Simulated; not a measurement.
# SnS2 (Berndtite-2T) (P-3m1): a series of runs

The runs below take SnS2 (Berndtite-2T) through single point, molecular dynamics, electron localisation function, with r2SCAN0, revPBE+D3(BJ), PBEsol.

Everything below comes from runs of the program. Logs are shortened: lines on timing, memory, paths and dates and some standing lists are left out, and cuts for length are marked.

## (1) Starting point

Symmetry: P-3m1, No. 164, trigonal system. Conventional cell: a = 3.639 Å, b = 3.639 Å, c = 5.868 Å, α = 90.00°, β = 90.00°, γ = 120.00°. Around Sn (site symmetry -3m) lie 6 S at 2.56 Å. S (site symmetry 3m) is surrounded by 3 Sn at 2.56 Å.

## (2) Single point, r2SCAN0, spin-orbit coupling, no magnetisation (volume scaled by 1.15)

Contents of input.yaml:

```yaml
crystal:
  lattice: { a: 3.81254228, b: 3.81254228, c: 6.1478423, alpha: 90.0, beta: 90.0, gamma: 120.0 }
  space_group: 164
  reduce_to_primitive: true
  atoms:
    - { symbol: Sn, wyckoff: "1a", position: [0.0, 0.0, 0.0] }
    - { symbol: S, wyckoff: "2d", position: [0.6666666667, 0.3333333333, 0.75] }
hamiltonian:
  xc: r2scan0
  pseudopotentials: { kind: paw_fr }
magnetization:
  noncollinear: true
  spin_orbit: true
kpoints:
  mp_grid: { grid: [5, 5, 3] }
scf:
  occupations: { method: fermi_dirac, width: 0.1 }
output:
  forces: true
  stress: true
  eigenvalues: true
```

Potentials or basis: built-in PAW.

Command:

```console
> dft run input.yaml --threads 2 --pin off --max-ram 5120MiB --backend cpu --events-out ev --progress --plain --runs-dir out
```

Output:

```text
Warning: output.stress: scf.convergence.dr2_threshold = 1e-7 eV (the SCF's general default) is looser than the 3e-10 eV advised for a printed stress (1e-10 eV for each atom of the cell: 3). What an SCF threshold leaves in a stress goes as its square root, and in the free energy as the threshold itself, and one threshold admits the most on a small cell: of the crystals measured, under no hybrid functional and no lock of the moments, on runs that ended without the residual-converged pass, on stresses that held no estimate of that error, the worst erred by over 100 MPa in a component at 1e-7 eV an atom and by under 5 at 1e-10. Set scf.convergence.dr2_threshold to 3e-10 eV or tighter. The threshold is an SCF's pass mark: one that does not reach it within its budget of iterations ends unconverged, or closes short of it on a stop that the run arms, and scf.convergence.dr2_threshold's page says what that costs each kind of run
Warning: output.stress: scf.exx.energy_threshold = 1e-6 eV is looser than the 3e-8 eV advised for a stress under a hybrid functional (1e-8 eV for each atom of the cell: 3). Every SCF of the exchange loop can meet its threshold on dr2 while the loop round them stops early: no threshold on dr2 bounds what that leaves in the stress. Set scf.exx.energy_threshold to 3e-8 eV or tighter. The threshold is the loop's pass mark: a loop that does not reach it within its budget of cycles ends unconverged, and scf.exx.energy_threshold's page has the law
Warning: RAYON_NUM_THREADS=2 ignored (pool sized by the plan → 2); use --threads N
crystal.space_group: 164 is read as P-3m1: the typed cell holds Sn1S2 (Sn 1a, S 2d). Least distances (Å): Sn–Sn 3.813, Sn–S 2.685, S–S 3.781
crystal.space_group generates its sites in this order, which a site index counts, at these fractional coordinates of the primitive cell where crystal.reduce_to_primitive is true, and else of the cell that is read (crystal.supercell repeats the list replica by replica, and crystal.defects acts on that): 0: Sn [0.000000, 0.000000, 0.000000]; 1: S [0.666667, 0.333333, 0.750000]; 2: S [0.333333, 0.666667, 0.250000];
Engine: dft, x86_64-unknown-linux-gnu
Pseudopotentials: kind: paw_fr
Pseudopotential: Sn, paw_fr, valence charge 14, recommended cutoff 500 eV (meta_gga), Sn.paw#standard-fr
Pseudopotential: S, paw_fr, valence charge 6, recommended cutoff 500 eV (meta_gga), S.paw#standard-fr
Functional definition: r2SCAN0
  parameter a = 0.25
  parameter k0 = 0.174
  parameter k1 = 0.065
  parameter a1 = 4.9479
  exchange = (1 - a)*r2scan_x(k0 = k0, k1 = k1, a1 = a1) + a*exact_x
  correlation = r2scan_c
non-collinear run that drives no moment, with spin-orbit: no starting moment large enough to seed its density (crystal.atoms[].spin), no starting occupations that ask for one, no magnetisation constraint and no magnetic field, so the semilocal B_xc is pinned to zero
Crystal: 3 atoms, lattice volume = 77.390 Å³
Basis set: ecut = 500 eV, 1949 PW (Γ), exchange–correlation on 120×120×180 points (64 copies of the dense FFT grid, shifted against one another)
Bands: 34, of which v1, the nominal top of the filled ones, is band 26 counted from 1 (25 counted from 0)
Symmetry: 12 space group operations + 12 with time reversal
Magnetic group: BNS 164.86 (UNI 1316), of the structure as read, at distance tolerance 4.3e-5 Å
k-points: 12 of 75
Projection manifold: j_resolved (fully-relativistic pseudo-atomic orbitals)
Non-local potential: Sn, projectors of the file, l = 0: 2, l = 1: 4, l = 2: 4, l = 3: 4
Non-local potential: S, projectors of the file, l = 0: 2, l = 1: 4, l = 2: 4
PAW form: soft (Blöchl's): semilocal exchange-correlation on the pseudo side does not see the compensation charge
PAW frozen core: Sn, regenerated for the run's functional, and the local potential with it (the file was generated under x = pbe(κ = 0.804, μ = 0.2195149727645171), c = pbe(β = 0.06672455060314922))
PAW frozen core: S, regenerated for the run's functional, and the local potential with it (the file was generated under x = pbe(κ = 0.804, μ = 0.2195149727645171), c = pbe(β = 0.06672455060314922))
PAW one-centre angular grid: Sn, 590 points (default); XC on 273 of its mesh's 2787 points in the sphere
PAW one-centre angular grid: S, 302 points (default); XC on 160 Gauss nodes
Initial density: superposition of atomic densities (chi_scale 0.1, normalization cell, long waves kept (reshape's long-wave potential 0.10 eV rms))
Initial wavefunctions: pseudopotential atomic-orbital guess
Functional: x = r2scan, c = r2scan; τ floored in thin density (d = 2e-4 eV/Å³), warm-up for x = 0.75 r2scan + 0.25 exact, c = r2scan; τ floored in thin density (d = 2e-4 eV/Å³)
iter 1 solved again at ethr=2.42e-3 eV; its pass at ethr=1.00e-1 eV (dr2=6.29e-1 eV) is discarded
SCF iter   1: F=—  HF=-7840.667343 eV  |F-HF|=—  |Δ(HF+E_count)|=         —  Δρ=3.18e-2  dr2=6.42e-1  dr2_τ=4.60e-3  dr2_m=0.00e0 (ungated)  ethr=2.42e-3  |M|=0.00e0 ∫|m|=0.00e0 μB  |m|>n=0.0e0 m-floor=0.0e0 τ_xc=0.0e0  β_m=0.30  ⟨swp⟩=3.1  Hψ=2383  notcnv=0
preconditioner: auto → none  [insulator: Δε(μ)=1.442 eV  Ē_g=9.803 eV  σ=0.100 eV  W_gap=1.00  n_scr=22 (ndim 8)  ℏωp=16.9 eV  f_vac=0.018  D(μ)=0.00/eV (n_scr^D=0)]
SCF iter   2: F=—  HF=-7840.669708 eV  |F-HF|=—  |Δ(HF+E_count)|=   2.37e-3  Δρ=2.20e-2  dr2=2.46e-1  dr2_τ=5.24e-4  dr2_m=0.00e0 (ungated)  ethr=2.42e-3  |M|=0.00e0 ∫|m|=0.00e0 μB  |m|>n=0.0e0 m-floor=0.0e0 τ_xc=0.0e0  β_m=0.54  ⟨swp⟩=2.9  Hψ=840  notcnv=0
iter 3 solved again at ethr=7.74e-5 eV; its pass at ethr=9.47e-4 eV (dr2=2.01e-2 eV) is discarded
SCF iter   3: F=—  HF=-7840.690233 eV  |F-HF|=—  |Δ(HF+E_count)|=   2.05e-2  Δρ=5.09e-3  dr2=2.01e-2  dr2_τ=1.92e-4  dr2_m=0.00e0 (ungated)  ethr=7.74e-5  |M|=0.00e0 ∫|m|=0.00e0 μB  |m|>n=0.0e0 m-floor=0.0e0 τ_xc=0.0e0  β_m=0.55  ⟨swp⟩=3.8  Hψ=1851  notcnv=0  defer=2
SCF iter   4: F=—  HF=-7840.689063 eV  |F-HF|=—  |Δ(HF+E_count)|=   1.17e-3  Δρ=1.74e-3  dr2=4.76e-3  dr2_τ=4.25e-5  dr2_m=0.00e0 (ungated)  ethr=7.74e-5  |M|=0.00e0 ∫|m|=0.00e0 μB  |m|>n=0.0e0 m-floor=0.0e0 τ_xc=0.0e0  β_m=0.52  ⟨swp⟩=3.6  Hψ=989  notcnv=0  defer=1
SCF iter   5: F=-7840.688145 eV  HF=-7840.688138 eV  |F-HF|=7.42e-6  |Δ(HF+E_count)|=   9.25e-4  Δρ=4.75e-4  dr2=1.38e-4  dr2_τ=1.27e-6  dr2_m=0.00e0 (ungated)  ethr=1.83e-5  |M|=0.00e0 ∫|m|=0.00e0 μB  |m|>n=0.0e0 m-floor=0.0e0 τ_xc=0.0e0  ⟨swp⟩=3.3  Hψ=843  notcnv=0  defer=1
SCF 1 stopped early in 5 iterations: F = -7840.688145 eV  dr2 = 1.38e-4
Projection manifold: j_resolved (fully-relativistic pseudo-atomic orbitals)
Initial density: handed on by an earlier stage of this run
Initial wavefunctions: those handed on with the density
Functional: x = 0.75 r2scan + 0.25 exact, c = r2scan; τ floored in thin density (d = 2e-4 eV/Å³)
Frozen-core exchange: fock
SCF iter   1: F=—  HF=-7838.932704 eV  |F-HF|=—  |Δ(HF+E_count)|=         —  Δρ=3.67e-3  dr2=9.22e-3  dr2_τ=7.14e-5  dr2_m=0.00e0 (ungated)  ethr=5.32e-6  |M|=0.00e0 ∫|m|=0.00e0 μB  |m|>n=0.0e0 m-floor=0.0e0 τ_xc=0.0e0  β_m=0.30  ⟨swp⟩=7.8  Hψ=1973  notcnv=0
preconditioner: auto → none  [insulator: Δε(μ)=2.811 eV  Ē_g=11.777 eV  σ=0.100 eV  W_gap=1.00  n_scr=22 (ndim 8)  ℏωp=16.9 eV  f_vac=0.035  D(μ)=0.00/eV (n_scr^D=0)]
SCF iter   2: F=—  HF=-7838.931627 eV  |F-HF|=—  |Δ(HF+E_count)|=   1.08e-3  Δρ=1.16e-3  dr2=2.47e-3  dr2_τ=1.07e-5  dr2_m=0.00e0 (ungated)  ethr=5.32e-6  |M|=0.00e0 ∫|m|=0.00e0 μB  |m|>n=0.0e0 m-floor=0.0e0 τ_xc=0.0e0  β_m=0.60  ⟨swp⟩=3.9  Hψ=888  notcnv=0
SCF iter   3: F=—  HF=-7838.938943 eV  |F-HF|=—  |Δ(HF+E_count)|=   7.32e-3  Δρ=1.02e-3  dr2=1.20e-3  dr2_τ=1.54e-5  dr2_m=0.00e0 (ungated)  ethr=4.97e-6  |M|=0.00e0 ∫|m|=0.00e0 μB  |m|>n=0.0e0 m-floor=0.0e0 τ_xc=0.0e0  β_m=0.60  ⟨swp⟩=4.1  Hψ=1167  notcnv=0
SCF iter   4: F=—  HF=-7838.938624 eV  |F-HF|=—  |Δ(HF+E_count)|=   3.19e-4  Δρ=1.97e-4  dr2=6.40e-5  dr2_τ=7.40e-7  dr2_m=0.00e0 (ungated)  ethr=4.25e-6  |M|=0.00e0 ∫|m|=0.00e0 μB  |m|>n=0.0e0 m-floor=0.0e0 τ_xc=0.0e0  β_m=0.77  ⟨swp⟩=3.0  Hψ=832  notcnv=0
SCF iter   5: F=—  HF=-7838.938864 eV  |F-HF|=—  |Δ(HF+E_count)|=   2.40e-4  Δρ=1.33e-4  dr2=1.02e-5  dr2_τ=1.41e-7  dr2_m=0.00e0 (ungated)  ethr=9.79e-8  |M|=0.00e0 ∫|m|=0.00e0 μB  |m|>n=0.0e0 m-floor=0.0e0 τ_xc=0.0e0  β_m=0.77  ⟨swp⟩=4.2  Hψ=1308  notcnv=0  defer=1
SCF iter   6: F=-7838.938862 eV  HF=-7838.938862 eV  |F-HF|=5.04e-7  |Δ(HF+E_count)|=   1.78e-6  Δρ=3.04e-5  dr2=2.57e-6  dr2_τ=1.64e-8  dr2_m=0.00e0 (ungated)  ethr=3.00e-8  |M|=0.00e0 ∫|m|=0.00e0 μB  |m|>n=0.0e0 m-floor=0.0e0 τ_xc=0.0e0  ⟨swp⟩=3.0  Hψ=859  notcnv=0
SCF 2 stopped early in 6 iterations: F = -7838.938862 eV  dr2 = 2.57e-6
  Residual-converged pass: ⟨swp⟩=4.0  Hψ=1139  notcnv=0  max |occ|·‖R‖ = 5.5e-6 eV (tolerance 6.7e-6 eV)  dr2=2.49e-6  dr2_τ=1.38e-8  dr2_m=0.00e0 (ungated)  dr2_onsite=3.96e-8  max |Δocc| = 1.1e-12
hybrid outer 1: dexx = +8.722e-3 eV, tail = 2.31e-5 eV
Projection manifold: j_resolved (fully-relativistic pseudo-atomic orbitals)
Frozen-core exchange: fock
SCF iter   1: F=—  HF=-7838.938797 eV  |F-HF|=—  |Δ(HF+E_count)|=         —  Δρ=2.26e-5  dr2=5.09e-7  dr2_τ=6.27e-9  dr2_m=0.00e0 (ungated)  ethr=4.44e-7  |M|=0.00e0 ∫|m|=0.00e0 μB  |m|>n=0.0e0 m-floor=0.0e0 τ_xc=0.0e0  β_m=0.30  ⟨swp⟩=6.1  Hψ=1051  notcnv=0
preconditioner: auto → none  [insulator: Δε(μ)=2.841 eV  Ē_g=11.781 eV  σ=0.100 eV  W_gap=1.00  n_scr=22 (ndim 8)  ℏωp=16.9 eV  f_vac=0.036  D(μ)=0.00/eV (n_scr^D=0)]
SCF iter   2: F=—  HF=-7838.938797 eV  |F-HF|=—  |Δ(HF+E_count)|=   5.43e-7  Δρ=1.56e-5  dr2=1.33e-7  dr2_τ=1.47e-9  dr2_m=0.00e0 (ungated)  ethr=1.73e-9  |M|=0.00e0 ∫|m|=0.00e0 μB  |m|>n=0.0e0 m-floor=0.0e0 τ_xc=0.0e0  β_m=0.30  ⟨swp⟩=4.4  Hψ=1184  notcnv=0  defer=1
SCF iter   3: F=—  HF=-7838.938797 eV  |F-HF|=—  |Δ(HF+E_count)|=   2.26e-8  Δρ=1.01e-5  dr2=4.82e-8  dr2_τ=7.70e-10  dr2_m=0.00e0 (ungated)  ethr=4.23e-10  |M|=0.00e0 ∫|m|=0.00e0 μB  |m|>n=0.0e0 m-floor=0.0e0 τ_xc=0.0e0  β_m=0.55  ⟨swp⟩=2.6  Hψ=758  notcnv=0  defer=2
SCF iter   4: F=—  HF=-7838.938797 eV  |F-HF|=—  |Δ(HF+E_count)|=   6.11e-8  Δρ=3.55e-6  dr2=1.89e-8  dr2_τ=1.17e-10  dr2_m=0.00e0 (ungated)  ethr=1.47e-10  |M|=0.00e0 ∫|m|=0.00e0 μB  |m|>n=0.0e0 m-floor=0.0e0 τ_xc=0.0e0  β_m=0.55  ⟨swp⟩=4.6  Hψ=1114  notcnv=0  defer=5
SCF iter   5: F=-7838.938797 eV  HF=-7838.938797 eV  |F-HF|=3.54e-10  |Δ(HF+E_count)|=   5.23e-9  Δρ=5.88e-7  dr2=7.16e-10  dr2_τ=5.05e-12  dr2_m=0.00e0 (ungated)  ethr=6.59e-11  |M|=0.00e0 ∫|m|=0.00e0 μB  |m|>n=0.0e0 m-floor=0.0e0 τ_xc=0.0e0  ⟨swp⟩=3.2  Hψ=811  notcnv=0  defer=1
SCF 3 converged in 5 iterations: F = -7838.938797 eV  dr2 = 7.16e-10
  Residual-converged pass: ⟨swp⟩=3.9  Hψ=1080  notcnv=0  max |occ|·‖R‖ = 5.4e-7 eV (tolerance 5.4e-7 eV)  dr2=6.39e-10  dr2_τ=3.07e-12  dr2_m=0.00e0 (ungated)  dr2_onsite=2.74e-11  max |Δocc| = 4.1e-15
hybrid outer 2: dexx = +4.817e-7 eV, tail = 5.31e-9 eV, Δε = 3.79e-3 eV (about 9.62e-5 eV left of the loop's levels), ΔF = 5.35e-3 eV/Å (tail 5.97e-4)
hybrid SCF converged: 2 outer / 11 inner (+5 warm-up), last move |dexx| = 4.82e-7 eV, tail = 5.31e-9 eV
Magnetization: |M| = 0.0000 μB,  M = (+0.0000, +0.0000, +0.0000) μB
Absolute magnetization: 0.0000 μB (∫|m|)
  site 0: m = (+0.0000, +0.0000, +0.0000) μB, |m| = 0.0000 μB  (R = 1.11 Å)
  site 1: m = (+0.0000, +0.0000, +0.0000) μB, |m| = 0.0000 μB  (R = 1.11 Å)
  site 2: m = (+0.0000, +0.0000, +0.0000) μB, |m| = 0.0000 μB  (R = 1.11 Å)
Free energy (F): -7838.938797 eV
Frozen-core exchange: fock
Harris-Foulkes:  -7838.938797 eV  (|F-HF|=3.54e-10)
Internal energy: -7838.938797 eV  (E = F + TS)
E sigma→0 (E₀):  -7838.938797 eV
Entropy (-TS):   -0.000001 eV (-0.000 meV/atom)
Fermi energy:    5.214557 eV
--- Per-component energies (eV) ---
  E_band       = -218.551331
  E_kinetic    = 392.575335
  E_local      = -1674.868147  (includes V_loc(G=0)·N_el)
  E_nonlocal   = 24.877429
  E_hartree    = 870.604937
  E_xc         = -425.050860
  E_vxc        = -218.172647  (∫ρ·V_xc dr)
  E_exx        = -69.134712  (= α·E_x^exact, valence–valence)
  E_paw        = -5431.562084  (= ΣΔE_a)
  E_vpaw       = -355.579257  (= ΣTr[D̂ρ^β])
  E_aug_tail   = 0.000002  (compensation charges beyond the density's cutoff)
  E_vtau       = 9.676015  (kinetic-family band-sum trace: ∫τ·v_τ [+ j·A + Jᵃ·Aᵃ] dr)
  E_ewald      = -1526.843424
  E_core_change = 0.462727  (= ΣΔE_core)
  E_smearing   = -0.000001  (= −TS)
  E_closure    = 0.000001  (closes the sum)
  Σ components = -7838.938797   (vs F -7838.938797, Δ=9.09e-13)
--- Forces (eV/Å), atoms counted from 1 ---
  atom   1  Sn     0.00000000     0.00000000     0.00000000
  atom   2  S     -0.00000000    -0.00000000     1.54282317
  atom   3  S      0.00000000     0.00000000    -1.54282317
  max |Σ_I F_I| component: 2.22e-16 eV/Å
--- Stress (GPa, compression-positive) ---
       -9.604985       0.000000      -0.000000
        0.000000      -9.604985       0.000000
       -0.000000       0.000000      -9.385975
  P = ⅓ Tr σ = -9.5320 GPa (-95.320 kbar)
--- Band table (eV; the first three rows and the last of 12) ---
  k-point 0: bands = ["-20.2779", "-20.2779", "-20.2596", "-20.2596", "-19.2292", "-19.2292", "-19.2016", "-19.2016", "-19.1847", "-19.1847", "-10.8187", "-10.8187", "-9.0766", "-9.0766", "-2.0822", "-2.0822", "3.1275", "3.1275", "3.2901", "3.2901", "3.4598", "3.4598", "3.5197", "3.5197", "3.7509", "3.7509", "6.7048", "6.7048", "9.1478", "9.1478", "10.7533", "10.7533", "11.1459", "11.1459"]
  k-point 1: bands = ["-20.2779", "-20.2779", "-20.2596", "-20.2596", "-19.2292", "-19.2292", "-19.2017", "-19.2017", "-19.1847", "-19.1847", "-10.6979", "-10.6979", "-9.3054", "-9.3054", "-1.4859", "-1.4859", "2.4376", "2.4376", "3.0806", "3.0806", "3.2154", "3.2154", "3.5579", "3.5579", "3.6195", "3.6195", "7.6595", "7.6595", "9.1265", "9.1265", "10.5881", "10.5881", "10.9694", "10.9694"]
  k-point 2: bands = ["-20.2761", "-20.2761", "-20.2613", "-20.2613", "-19.2283", "-19.2283", "-19.2070", "-19.2070", "-19.1796", "-19.1796", "-10.4188", "-10.4188", "-8.8515", "-8.8515", "-2.0961", "-2.0961", "1.0565", "1.0565", "2.1893", "2.1893", "2.3481", "2.3481", "3.6693", "3.6693", "3.7334", "3.7334", "7.7727", "7.7727", "9.9337", "9.9337", "11.1619", "11.1619", "11.5544", "11.5544"]
  k-point 11: bands = ["-20.2741", "-20.2741", "-20.2637", "-20.2637", "-19.2331", "-19.2331", "-19.2120", "-19.2120", "-19.1679", "-19.1679", "-8.9420", "-8.9420", "-8.6595", "-8.6595", "-3.3194", "-3.3194", "-0.3640", "-0.3640", "0.4028", "0.4028", "1.1842", "1.1842", "3.0127", "3.0127", "3.4167", "3.4167", "7.5146", "7.5146", "10.9740", "10.9740", "11.5159", "11.5159", "12.2866", "12.2866"]
```

Wall time 2.3 min (2 threads of Intel Xeon Platinum 8559C (Emerald Rapids), shared host); peak memory 3.1 GiB.

Results:

```
Free energy            : -7838.9388 eV
Pressure               : -9.5 GPa
Largest force          : 1.543 eV/Å
Band gap on the k mesh : 2.84 eV, indirect (least direct gap 2.95 eV)
```

Forces in eV/Å, atoms in the order of the input:
```
Sn   0.000  0.000  0.000
S    0.000  0.000  1.543
S    0.000  0.000 -1.543
```

Caveat: odd divisions of the mesh miss points on the zone boundary, where band edges often lie, so the gap on the mesh can be too wide; the PAW data sets come from PBE, with cores solved anew for the run's functional, which leaves a small shift of forces and pressure; the thresholds are loose for stress.

## (3) Molecular dynamics, revPBE+D3(BJ), collinear spin, random start (cell strained at random at fixed volume)

Contents of input.yaml:

```yaml
crystal:
  lattice:
    - [3.615133, 0.00118, 0.01091]
    - [-1.806544, 3.111554, -0.052634]
    - [0.017593, -0.087847, 5.98276]
  atoms:
    - { symbol: Sn, position: [0.0, 0.0, 0.0], spin: 0.2 }
    - { symbol: S, position: [0.6666666667, 0.3333333333, 0.75], spin: 0.2 }
    - { symbol: S, position: [0.3333333333, 0.6666666667, 0.25], spin: 0.2 }
hamiltonian:
  xc: revpbe
  pseudopotentials: { kind: nc, accuracy: stringent }
  dispersion: d3bj
kpoints:
  mp_grid: { grid: [6, 6, 3] }
scf:
  occupations: { method: gaussian, width: 0.05 }
md:
  timestep: 2.0
  n_steps: 20
  ensemble: nvt_langevin
  temperature: 1200
  initial_velocities: maxwell_boltzmann
  seed: 105
magnetization:
  spin_polarized: true
```

Potentials or basis: PseudoDojo stringent (PBE files).

Command:

```console
> dft run input.yaml --threads 2 --pin off --max-ram 5120MiB --backend cpu --events-out ev --progress --plain --runs-dir out
```

It took 4.8 min on 2 threads of Intel Xeon Platinum 8559C (Emerald Rapids), shared host; peak memory 1.5 GiB.

Step by step:
| step | potential energy change (eV) | largest force (eV/Å) | temperature (K) |
| --- | --- | --- | --- |
| 1 | 0.0000 | 0.2372 | 800 |
| 2 | -0.0035 | 0.1861 | 897 |
| 3 | 0.0008 | 0.2868 | 1012 |
| 4 | 0.0138 | 0.4878 | 1095 |
| 5 | 0.0340 | 0.6611 | 916 |
| 6 | 0.0575 | 0.8099 | 754 |
| 7 | 0.0836 | 0.9666 | 846 |
| 8 | 0.1104 | 1.0925 | 713 |
| 9 | 0.1391 | 1.1991 | 828 |
| 10 | 0.1726 | 1.3103 | 781 |
| 11 | 0.2095 | 1.4266 | 829 |
| 12 | 0.2483 | 1.5461 | 902 |
| 13 | 0.2834 | 1.6586 | 765 |
| 14 | 0.3150 | 1.7553 | 633 |
| 15 | 0.3448 | 1.8318 | 703 |
| 16 | 0.3692 | 1.8889 | 674 |
| 17 | 0.3866 | 1.9263 | 599 |
| 18 | 0.3962 | 1.9379 | 418 |
| 19 | 0.3967 | 1.9234 | 516 |
| 20 | 0.3983 | 1.9071 | 636 |
| 21 | 0.4030 | 1.8842 | 716 |

Caveat: the potentials were made for another functional, which shifts forces and pressure; the starting moments weren't kept.

(Continued in part 2 of 2.)
